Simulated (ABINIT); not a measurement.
A calculation with ABINIT 10.8.3 (patched build) of MoN2 (ASE script, structure typed inline):

Contents of run.py:

```python
import json, os
import numpy as np
from ase.units import GPa
from ase.calculators.abinit import Abinit, AbinitProfile
from ase import Atoms

atoms = Atoms(['Mo', 'Mo', 'N', 'N', 'N', 'N'],
              cell=[[5.364707, -1.869004, 0.0], [5.364707, 1.869004, 0.0], [-1.585762, 0.0, 3.873205]],
              scaled_positions=[[0.616846, 0.616846, 0.307843], [0.383154, 0.383154, 0.692157], [0.584995, 0.584995, 0.844912], [0.415005, 0.415005, 0.155088], [0.833405, 0.833405, 0.55653], [0.166595, 0.166595, 0.44347]],
              pbc=True)

profile = AbinitProfile(command='mpirun --bind-to none -np 4 abinit', pp_paths=[os.path.abspath('pseudos')])
params = dict(
    pps='pawxml', xc='PBE',
    chksymtnons=0,
    tolsym=1e-06,
    ecut=707.496,
    pawecutdg=1306.1465,
    pawxcdev=0,
    kptopt=1,
    ngkpt=[8, 8, 7],
    nshiftk=1,
    shiftk=[0.0, 0.0, 0.0],
    ixc=11,
    nband=29,
    occopt=3,
    tsmear=0.05,
    nstep=100,
    tolvrs=1e-09,
    prtwf=0,
    prtden=0,
)

atoms.calc = Abinit(profile=profile, directory='run', **params)
energy = atoms.get_potential_energy()
forces = atoms.get_forces()
stress = atoms.get_stress()
print(f'energy {energy:.6f} eV')
print('forces (eV/A)')
print(np.round(forces, 5))
print('stress (GPa, Voigt, tension positive)', np.round(stress / GPa, 4))
json.dump(dict(energy=energy, forces=forces.tolist(), stress=stress.tolist(), cell=atoms.cell.tolist(), frac=atoms.get_scaled_positions(wrap=False).tolist()), open('results.json', 'w'))
```

Potentials or basis: JTH PAW PBE v2.0.

The run is started by

```bash
$ python run.py
```

The cell comes from a database or a generator and needn't be the stable form of this composition.

**Question.** Write the same calculation in another form: native input, structure typed inline.

**Answer.** As run:

Contents of run.abi:

```
# Pseudopotentials
pp_dirpath "./"
pseudos "Mo.GGA_PBE-JTH.xml, N.GGA_PBE-JTH.xml"

# Structure
acell 10.7354503131 10.7354503131 7.9089854132
rprim
     0.9443317861    -0.3289946470     0.0000000000
     0.9443317861     0.3289946470     0.0000000000
    -0.3788925788     0.0000000000     0.9254406592
ntypat 2
znucl 42 7
natom 6
typat 1 1 2 2 2 2
xred
     0.6168460000     0.6168460000     0.3078430000
     0.3831540000     0.3831540000     0.6921570000
     0.5849950000     0.5849950000     0.8449120000
     0.4150050000     0.4150050000     0.1550880000
     0.8334050000     0.8334050000     0.5565300000
     0.1665950000     0.1665950000     0.4434700000
chkprim 0
chksymtnons 0
tolsym 1.0e-6

# Plane-wave basis
ecut 26.0
pawecutdg 48.0
pawxcdev 0

# k points
kptopt 1
ngkpt 8 8 7
nshiftk 1
shiftk 0.0 0.0 0.0

# Exchange and correlation
ixc 11

# Bands and occupations
nband 29
occopt 3
tsmear 0.05 eV

# SCF cycle
nstep 100
tolvrs 1.0e-9

# Output
iomode 3
prtwf 0
prtden 0
prteig 0
prtebands 0
```

Potentials or basis: JTH PAW PBE v2.0.

Command:

```console
$ mpirun --bind-to none -np 4 abinit run.abi > log 2>&1
```

Both were run:

|  | ASE script, structure typed inline | native input, structure typed inline |
| --- | --- | --- |
| Pressure | -3.5 GPa | -3.5 GPa |
| Largest force | 0.337 eV/Å | 0.337 eV/Å |
| Band gap on the k mesh | none (metal or under the smearing width) | none (metal or under the smearing width) |
| Valence electrons inside the program's atomic spheres | Mo 11.28; N 2.54, 2.56 | Mo 11.28; N 2.54, 2.56 |

Keys that steer only the numerical path or the files written may differ.

Run times: two timed runs behind this (PBE single point; inputs of 6 atoms) took 6 min of wall time each, on 4 MPI ranks of Arm Neoverse N1. The hosts were shared, so the times are rough.
